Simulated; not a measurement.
# NbN: response to strain

Aim: deform NbN (zz strain of +2 %) and compute stress, forces and field gradients with LAPW, PAW and all-electron datasets made for the crystal.

Computed with an electronic-structure code (DFT LDA, scalar-relativistic, unless a step's input says otherwise).

**1. The structure to begin with**

Symmetry: P6_3/mmc, No. 194, hexagonal system. Conventional cell: a = 2.967 Å, b = 2.967 Å, c = 5.538 Å, α = 90.00°, β = 90.00°, γ = 120.00°. Nb (site symmetry -6m2) is surrounded by 6 N at 2.20 Å. Around N (site symmetry -3m) lie 6 Nb at 2.20 Å.

Structure file:

```xyz
4
Lattice="2.9670 0.0000 0.0000 -1.4835 2.5695 0.0000 0.0000 0.0000 5.5380" Properties=species:S:1:pos:R:3 pbc="T T T"
Nb    0.0000    1.7130    1.3845
Nb    1.4835    0.8565    4.1535
N     0.0000    0.0000    0.0000
N     0.0000    0.0000    2.7690
```

Atoms are numbered in the order of the input: Nb1, Nb2, N3, N4.

**2. The deformed structure**

Space group P6_3/mmc before, P6_3/mmc after.

**3. All-electron LAPW**

Contents of input.yaml:

```yaml
crystal:
  lattice:
    - [2.9670011375, 0.0, 0.0]
    - [-1.4835005688, 2.5694983581, 0.0]
    - [0.0, 0.0, 5.64876]
  atoms:
    - { symbol: Nb, position: [0.3333333333, 0.6666666667, 0.25] }
    - { symbol: Nb, position: [0.6666666667, 0.3333333333, 0.75] }
    - { symbol: "N", position: [0.0, 0.0, 0.0] }
    - { symbol: "N", position: [0.0, 0.0, 0.5] }
kpoints:
  mp_grid: { grid: [13, 13, 6] }
  band_path:
    path:
      - [0.0, 0.0, 0.0]
      - [0.5, 0.0, 0.0]
      - [0.3333333333, 0.3333333333, 0.0]
      - [0.0, 0.0, 0.0]
      - [0.0, 0.0, 0.5]
      - [0.5, 0.0, 0.5]
      - [0.3333333333, 0.3333333333, 0.5]
      - [0.0, 0.0, 0.5]
      - [0.5, 0.0, 0.5]
    npoints: 5
scf:
  occupations: { method: fermi_dirac, width: 0.03 }
hamiltonian:
  xc: lda
  pseudopotentials: { kind: all_electron, lapw: { basis_error: 0.0005 } }
output:
  forces: true
  stress: true
  eigenvalues: true
```

On the command line:

```console
$ dft run input.yaml --threads 1 --pin off --max-ram 4096MiB --backend cpu --events-out ev --progress --plain --runs-dir out
```

The log of the run, shortened:

```text
LAPW: plane waves up to 9.326 Å⁻¹, error target 5.0e-4 eV per atom; small_component_spin mean_spin; N in spheres of 1.012 Å, 7 of its electrons in bands, Dirac shells []; Nb in spheres of 1.208 Å, 31 of its electrons in bands, Dirac shells []
[...]
Pseudopotentials: kind: all_electron
Pseudopotential: Nb, LAPW, valence charge 31, Koelling and Harmon's equation, gaussian nucleus
Pseudopotential: N, LAPW, valence charge 7, Koelling and Harmon's equation, gaussian nucleus
Functional definition: SPW92
[...]
Crystal: 4 atoms, lattice volume = 43.064 Å³
Basis set: ecut = 331.36697445044166 eV, 623 PW (Γ), exchange–correlation at level 2
Bands: 46, of which v1, the nominal top of the filled ones, is band 38 counted from 1 (37 counted from 0)
Symmetry: 24 space group operations
Space group: P63/mmc (ITA 194), of the structure as read, at distance tolerance 3.5e-5 Å
k-points: 84 of 1014
[...]
SCF iter   1: F=—  HF=-210644.059884 eV  |F-HF|=—  |Δ(HF+E_count)|=         —  Δρ=1.58e-1  dr2=1.30e1  ethr=1.71e-2  ⟨swp⟩=2.0  Hψ=25546  notcnv=0
[...]
the basis was enlarged: its passes take 584.6 KiB over the memory plan, 1 of 1 planned eigensolver slots
[...]
SCF iter   9: F=-210637.813339 eV  HF=-210637.813339 eV  |F-HF|=3.60e-8  |Δ(HF+E_count)|=   9.54e-7  Δρ=9.01e-6  dr2=3.66e-8  ethr=3.40e-9  ⟨swp⟩=2.0  Hψ=11770  notcnv=0
[...]
NSCF: frozen V_eff on 41 k-points
SCF converged after 9 iterations
Free energy (F): -210637.813339 eV
[...]
E sigma→0 (E₀):  -210637.812461 eV
Entropy (-TS):   -0.001755 eV (-0.439 meV/atom)
Fermi energy:    21.341585 eV
[...]
--- Forces (eV/Å), atoms counted from 1 ---
  atom   1  Nb    -0.00000000     0.00000000     0.00000000
  atom   2  Nb     0.00000000    -0.00000000     0.00000000
  atom   3  N      0.00000000     0.00000000     0.00000000
  atom   4  N      0.00000000    -0.00000000     0.00000000
[...]
--- Stress (GPa, compression-positive) ---
      -11.829885      -0.000000       0.000000
        0.000000     -11.829885       0.000000
        0.000000       0.000000     -22.605880
  P = ⅓ Tr σ = -15.4219 GPa (-154.219 kbar)
--- Band table (eV; the first three rows and the last of 84) ---
[...]
```

Run time: 43 s. Hardware: 1 thread of Intel Xeon Platinum 8488C (Sapphire Rapids), shared host; peak memory 0.71 GiB.

Result: pressure -15.42 GPa; no gap.

**4. Frozen-core PAW**

Contents of input.yaml:

```yaml
crystal:
  lattice:
    - [2.9670011375, 0.0, 0.0]
    - [-1.4835005688, 2.5694983581, 0.0]
    - [0.0, 0.0, 5.64876]
  atoms:
    - { symbol: Nb, position: [0.3333333333, 0.6666666667, 0.25] }
    - { symbol: Nb, position: [0.6666666667, 0.3333333333, 0.75] }
    - { symbol: "N", position: [0.0, 0.0, 0.0] }
    - { symbol: "N", position: [0.0, 0.0, 0.5] }
kpoints:
  mp_grid: { grid: [13, 13, 6] }
scf:
  occupations: { method: fermi_dirac, width: 0.03 }
hamiltonian:
  xc: lda
  pseudopotentials: { kind: paw }
output:
  forces: true
  stress: true
  eigenvalues: true
  efg: { contact_densities: true }
  write_density: true
  write_potential: true
  elf: true
  volumetric_format: npy
```

On the command line:

```console
$ dft run input.yaml --threads 1 --pin off --max-ram 4096MiB --backend cpu --events-out ev --progress --plain --runs-dir out
```

The log of the run, shortened:

```text
Nb: output.efg is read without spin–orbit coupling, which moves field gradients at and beside such atoms by some per cent and up to a factor of two; PAW files take it under magnetization.noncollinear and magnetization.spin_orbit
[...]
Pseudopotentials: kind: paw
Pseudopotential: Nb, paw, valence charge 13, recommended cutoff 420 eV (normal)
Pseudopotential: N, paw, valence charge 5, recommended cutoff 420 eV (normal)
Functional definition: SPW92
[...]
Crystal: 4 atoms, lattice volume = 43.064 Å³
Basis set: ecut = 420 eV, 835 PW (Γ)
Bands: 22, of which v1, the nominal top of the filled ones, is band 18 counted from 1 (17 counted from 0)
Symmetry: 24 space group operations
Space group: P63/mmc (ITA 194), of the structure as read, at distance tolerance 3.5e-5 Å
k-points: 84 of 1014
[...]
--- Stress (GPa, compression-positive) ---
      -11.897680       0.000000       0.000000
       -0.000000     -11.897680       0.000000
        0.000000       0.000000     -22.621428
  P = ⅓ Tr σ = -15.4723 GPa (-154.723 kbar)
--- PAW observables at the nuclei: V_zz in 10²¹ V/m², potentials from the cell's mean, atoms counted from 1 ---
  atom   1  Nb V_zz =    +4.306176   η = 0.0000   by run symmetry: allowed
            electrostatic potential = -6145.292647 V   contact ρ = 538565.940077 e/Å³
  atom   2  Nb V_zz =    +4.306176   η = 0.0000   by run symmetry: allowed
            electrostatic potential = -6145.292647 V   contact ρ = 538565.940077 e/Å³
  atom   3  N  V_zz =    -0.516612   η = 0.0000   by run symmetry: allowed
            electrostatic potential = -525.458745 V   contact ρ = 1390.545039 e/Å³
  atom   4  N  V_zz =    -0.516612   η = 0.0000   by run symmetry: allowed
            electrostatic potential = -525.458745 V   contact ρ = 1390.545039 e/Å³
--- Band table (eV; the first three rows and the last of 84) ---
[... band rows left out ...]
[...]
```

Wall time 4 s (1 thread of Intel Xeon Platinum 8488C (Sapphire Rapids), shared host); peak memory 0.45 GiB.

This run gives: pressure -15.47 GPa; no gap; Vzz Nb1 4.31 (η = 0.00), N3 -0.52 (η = 0.00) (10²¹ V/m²).

Density in a lattice plane of the grid's cell (edges 2.97 and 5.65 Å, at 0.000 of the third edge), which holds N.

Ten even steps from '0' (0.19 e/Å³) to '9' (3.57 e/Å³):
```
984100000148
442100000124
110000000001
000011211000
000012321000
000011211000
110000000001
542100000124
984100000148
996200000269
984100000148
542100000124
110000000001
000011211000
000012321000
000011211000
110000000001
442100000124
984100000148
996200000269
```
Columns run along the first of these edges and rows up along the second, over one cell in 12 and 20 even steps from the bottom left corner. Atoms in the plane (fractional): N at (0.00, 0.00), N at (0.00, 0.50).

ELF in the same plane.

Ten even steps from ' ' (0.00) to '@' (0.79):
```
==##@@@@++::..::++@@@@##
@@@@@@**::..  ..::**@@@@
%%##**--..::::::..--**##
----::::--==++==--::::--
......::==**##**==::....
----::::--==++==--::::--
%%%%++--..::::::..--++%%
@@@@@@**--......--**@@@@
==##@@@@**::..::**@@@@##
  ==%%@@##--..--##@@%%==
==##@@@@**::..::**@@@@##
@@@@@@**--......--**@@@@
%%%%++--..::::::..--++%%
----::::--==++==--::::--
......::==**##**==::....
----::::--==++==--::::--
%%##**--..::::::..--**##
@@@@@@**::..  ..::**@@@@
==##@@@@++::..::++@@@@##
  --%%@@##--..--##@@%%--
```
Columns run along the first of these edges and rows up along the second, over one cell in 12 and 20 even steps from the bottom left corner. Atoms in the plane (fractional): N at (0.00, 0.00), N at (0.00, 0.50).

Both are smooth fields of the valence electrons: close to the nuclei they are not physical.

The highest ELF values outside the cores: 0.81 in the shell around N, 0.7 Å from N; 0.68 between the atoms, 1.7 Å from Nb.

**5. All-electron PAW on datasets made for the crystal**

input.yaml, as its differences from that of step 4:

```diff
@@ -16,3 +16,3 @@
   xc: lda
-  pseudopotentials: { kind: paw }
+  pseudopotentials: { kind: all_electron, datasets: crystal }
 output:
@@ -22,5 +22 @@
   efg: { contact_densities: true }
-  write_density: true
-  write_potential: true
-  elf: true
-  volumetric_format: npy
```

On the command line:

```console
$ dft run input.yaml --threads 1 --pin off --max-ram 4096MiB --backend cpu --events-out ev --progress --plain --runs-dir out
```

The log of the run, shortened:

```text
[...]
band count auto-derived: 29 (N_el = 36.0; filled up to band 18; 22 by the electrons, moments and atoms)
Nb: output.efg is read without spin–orbit coupling, which moves field gradients at and beside such atoms by some per cent and up to a factor of two; PAW files take it under magnetization.noncollinear and magnetization.spin_orbit
[...]
Pseudopotentials: kind: all_electron
Pseudopotential: Nb, paw, valence charge 13, recommended cutoff 340 eV (normal), Koelling and Harmon's equation, gaussian nucleus
Pseudopotential: N, paw, valence charge 5, recommended cutoff 340 eV (normal), Koelling and Harmon's equation, gaussian nucleus
Functional definition: SPW92
[...]
Crystal: 4 atoms, lattice volume = 43.064 Å³
Basis set: ecut = 340 eV, 647 PW (Γ)
Bands: 29, of which v1, the nominal top of the filled ones, is band 18 counted from 1 (17 counted from 0)
Symmetry: 24 space group operations
[...]
--- Stress (GPa, compression-positive) ---
      -11.830804       0.000000       0.000000
       -0.000000     -11.830804       0.000000
        0.000000       0.000000     -22.606745
  P = ⅓ Tr σ = -15.4228 GPa (-154.228 kbar)
--- PAW observables at the nuclei: V_zz in 10²¹ V/m², potentials from the cell's mean, atoms counted from 1 ---
  atom   1  Nb V_zz =    +4.389320   η = 0.0000   by run symmetry: allowed
            electrostatic potential = -6141.235510 V   contact ρ = 538614.820040 e/Å³
  atom   2  Nb V_zz =    +4.389320   η = 0.0000   by run symmetry: allowed
            electrostatic potential = -6141.235510 V   contact ρ = 538614.820040 e/Å³
  atom   3  N  V_zz =    -0.519319   η = 0.0000   by run symmetry: allowed
            electrostatic potential = -523.404372 V   contact ρ = 1390.800051 e/Å³
  atom   4  N  V_zz =    -0.519319   η = 0.0000   by run symmetry: allowed
            electrostatic potential = -523.404372 V   contact ρ = 1390.800051 e/Å³
--- Band table (eV; the first three rows and the last of 84) ---
[... band rows left out ...]
[...]
```

Run time: 18 s. Hardware: 1 thread of Intel Xeon Platinum 8488C (Sapphire Rapids), shared host; peak memory 0.77 GiB.

This run gives: pressure -15.42 GPa; no gap; Vzz Nb1 4.39 (η = 0.00), N3 -0.52 (η = 0.00) (10²¹ V/m²).

**6. Side by side**

Stress (GPa, compression positive):

| method | xx | yy | zz | yz | xz | xy |
| --- | --- | --- | --- | --- | --- | --- |
| LAPW | -11.83 | -11.83 | -22.61 | 0.00 | 0.00 | 0.00 |
| PAW | -11.90 | -11.90 | -22.62 | 0.00 | 0.00 | 0.00 |
| crystal datasets | -11.83 | -11.83 | -22.61 | 0.00 | 0.00 | 0.00 |

| method | pressure (GPa) | Vzz Nb1 (10²¹ V/m²) | Vzz N3 (10²¹ V/m²) | SCF cycles, all passes |
| --- | --- | --- | --- | --- |
| LAPW | -15.42 | – | – | 9 |
| PAW | -15.47 | 4.31 | -0.52 | 6 |
| crystal datasets | -15.42 | 4.39 | -0.52 | 9 |

**7. Results**

```
                                 quantity                                                 value
                                 pressure  LAPW -15.42, PAW -15.47, crystal datasets -15.42 GPa
largest shear or deviatoric stress (LAPW)                                              7.18 GPa
```

In words: The largest part of the stress beyond the pressure is 7.18 GPa in size, in the zz component; the atoms are carried along and not relaxed. No run of the undeformed cell stands beside it, so the pressure holds what the given cell had before the change. PAW: stress within 0.07 GPa of LAPW. Crystal datasets: stress within 0.01 GPa of LAPW.
